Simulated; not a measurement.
**CdTe: how the free axis answers a strain**

CdTe, P6_3mc, a = 4.584 Å, c = 7.519 Å. This isn't the usual stable structure of the compound. The program: PBEsol, PAW, 420 eV, Γ-centred 6×6×4 mesh on 4 atoms, Gaussian smearing 0.02 eV; no spin polarisation. Series: uniaxial strain along c, with a, b and atoms relaxed; x is the strain in per cent. y is the change of a in per cent of 4.584 Å.

```
x (%) y (%)
 -6.0   1.85
 -4.0   1.20
 -2.0      ?
  0.0   0.00
  2.0  -0.59
  4.0  -1.13
  6.0  -1.63
```

Task: Fit y = c1 x + c2 x² to the other rows, say what c1 measures, and predict the missing y.

Result: Least squares on the rows shown. y = −0.2908 x + 0.002887 x². So −c1 = 0.291 is Poisson's ratio for this pair of axes. At x = -2.0 the fit asked for gives 0.59 %. The run gave 0.57 %, so the fit is 0.02 % too high, within twice the rms miss on the fitted rows (0.01 %).

Cost: 14 of the runs behind this (inputs of 4 atoms) took 8.1 to 35 s of wall time each (median 17 s), on one thread of AMD EPYC 9R45 (Zen 5) or Arm Neoverse V1. The hosts were shared, so the times are rough. The program was a development build.
